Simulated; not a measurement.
**NiS (P6_3/mmc): equation of state**

One table from this session's results is given with a row withheld; the runs are named, their logs left out.

Program: an electronic-structure code. Level of theory: DFT PBE, scalar-relativistic, plane waves, PAW. These are calculated values, not measurements.

## The starting structure

It takes space group P6_3/mmc (No. 194, hexagonal). Conventional cell: a = 3.450 Å, b = 3.450 Å, c = 5.192 Å, α = 90.00°, β = 90.00°, γ = 120.00°. Around Ni (site symmetry -3m) lie 6 S at 2.38 Å and 2 Ni at 2.60 Å. S (site symmetry -6m2) has 6 Ni at 2.38 Å as nearest neighbours.

Coordinates:

```
Ni S
1.0
     3.44960    0.00000    0.00000
    -1.72480    2.98744    0.00000
     0.00000    0.00000    5.19158
Ni S
2 2
Cartesian
  0.0000 0.0000 0.0000
  0.0000 0.0000 2.5958
  0.0000 1.9916 1.2979
  1.7248 0.9958 3.8937
```

An earlier run at PBE left this cell at 13.375 Å³/atom and 0.00 GPa (12×12×8 mesh).

Volume factors to run: 0.980, 1.020, 0.960, 1.040.

Set-up of the first run:

Input file input.yaml:

```yaml
crystal:
  lattice:
    - [3.4264474338, 0.0, 0.0]
    - [-1.7132237169, 2.9673905224, 0.0]
    - [0.0, 0.0, 5.1567409409]
  atoms:
    - { symbol: Ni, position: [0.0, 0.0, 0.0] }
    - { symbol: Ni, position: [0.0, 0.0, 0.5] }
    - { symbol: S, position: [0.3333333333, 0.6666666667, 0.25] }
    - { symbol: S, position: [0.6666666667, 0.3333333333, 0.75] }
basis:
  ecutwfc: 420
  ecutrho_ratio: 4
kpoints:
  mp_grid: { grid: [12, 12, 8] }
hamiltonian:
  xc: pbe
scf:
  occupations: { method: gaussian, width: 0.05 }
output:
  forces: true
  stress: true
  eigenvalues: true
relax:
  f_tol: 0.01
  max_steps: 40
  cell: { stress_tol: 0.1, fix: [volume] }
```

Run with:

```console
dft run input.yaml --threads 2 --pin off --max-ram 5120MiB --backend cpu --events-out ev --progress --plain --runs-dir out
```

Among the steps run: Scaling the volume by 0.980; Scaling the volume by 1.020; At 0.960 of the relaxed volume; Scaling the volume by 1.040.

One of the session's tables, all rows but one given; the rest of the session is left out.

It belongs to the step «Energy and pressure against volume». 

```
volume (Å³/atom)  energy (meV/atom)  pressure (GPa)
          12.840               9.86            6.16
          13.108                  ?               ?
          13.375               0.00            0.00
          13.643               2.23           -2.59
          13.910               8.54           -4.90
```

Q: Estimate the row for volume (Å³/atom) = 13.108 from the others.

Worked estimate for «energy (meV/atom)». A straight line through the neighbours (12.840, 9.86) and (13.375, 0.00) gives 9.86 + (0.00 − 9.86) × (13.108 − 12.840) / (13.375 − 12.840) = 4.92; a parabola fitted to 3 rows on both sides gives 2.54.

**Answer.** energy (meV/atom): 2.36; pressure (GPa): 2.90. In «energy (meV/atom)» the line misses by +2.56 and the parabola by +0.18.

Wall time of the runs with 4 atoms in the input, where recorded: PBE fixed-volume relaxation (4 runs), 6.5 to 7.4 s each; PBE single point, 27 s. They ran on 2 threads of Arm Neoverse V2. This isn't a like-for-like benchmark. The hosts were shared, so the times are rough. The program was a development build.
